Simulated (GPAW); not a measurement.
Crystal: GaP.

```
Ga P
1.0
     3.84172    0.00000    0.00000
    -1.92086    3.32703    0.00000
     0.00000    0.00000    6.33293
Ga P
2 2
Direct
  0.33333 0.66667 0.00005
  0.66667 0.33333 0.50005
  0.33333 0.66667 0.37395
  0.66667 0.33333 0.87395
```

Measurements of this composition are mostly on another form, of space group No. 216.

```yaml
Program: GPAW 26.7.0
Task: relaxation of cell and atoms
Functional: PW91
Potentials_or_basis: PAW data sets generated in the run's folder for this functional
Cutoff: 600 eV
Basis: pw
k_mesh: 6 × 6 × 3
Occupations: fermi-dirac, width 0.05 eV
Spin: no spin polarisation
```

At the start: pressure 4.3 GPa; volume 20.24 Å³/atom.

Task: Where does the relaxation end?

Result: Over 15 steps the energy falls by 12.9 meV/atom and the volume is 21.24 Å³/atom (+5.0 %); space group P6_3mc (No. 186, to 0.05 Å).

Step by step:
| step | energy change (eV) | largest force (eV/Å) | pressure (GPa) | volume (Å³) |
| --- | --- | --- | --- | --- |
| 1 | 0.0000 | 0.0143 | 4.29 | 80.94 |
| 2 | -0.0085 | 0.0093 | 3.89 | 81.27 |
| 3 | -0.0224 | 0.0010 | 3.15 | 81.91 |
| 4 | -0.0372 | 0.0081 | 2.16 | 82.80 |
| 5 | -0.0481 | 0.0144 | 1.05 | 83.87 |
| 6 | -0.0517 | 0.0140 | -0.09 | 85.04 |
| 7 | -0.0517 | 0.0133 | -0.08 | 85.04 |
| 8 | -0.0517 | 0.0120 | -0.08 | 85.04 |
| 9 | -0.0517 | 0.0101 | -0.08 | 85.03 |
| 10 | -0.0517 | 0.0078 | -0.07 | 85.02 |
| 11 | -0.0517 | 0.0051 | -0.06 | 85.02 |
| 12 | -0.0517 | 0.0024 | -0.05 | 85.01 |
| 13 | -0.0517 | 0.0003 | -0.04 | 85.00 |
| 14 | -0.0517 | 0.0027 | -0.03 | 84.98 |
| 15 | -0.0517 | 0.0045 | -0.01 | 84.97 |

Final structure:
```cif
data_structure
_symmetry_space_group_name_H-M 'P 1'
_symmetry_Int_Tables_number 1
_cell_length_a 3.9051
_cell_length_b 3.9051
_cell_length_c 6.4335
_cell_angle_alpha 90.000
_cell_angle_beta 90.000
_cell_angle_gamma 120.000
_cell_volume 84.97
loop_
_atom_site_label
_atom_site_type_symbol
_atom_site_fract_x
_atom_site_fract_y
_atom_site_fract_z
_atom_site_occupancy
Ga1 Ga 0.33333 0.66667 0.99995 1
Ga2 Ga 0.66667 0.33333 0.49995 1
P1 P 0.33333 0.66667 0.37404 1
P2 P 0.66667 0.33333 0.87404 1
```

Caveat: the data sets keep Ga 3d, Li 1s and Be 1s frozen, and some such compounds lay over 1.5 % in volume off other programs; the real-space grid changes only in steps as the cell moves; an odd mesh through Γ misses points on the zone boundary, where band edges often lie.

The PW91 cell relaxation behind this (4 atoms in its input) took 3.6 min on one thread of Arm Neoverse V1. The host was shared with other jobs, which can slow a run.
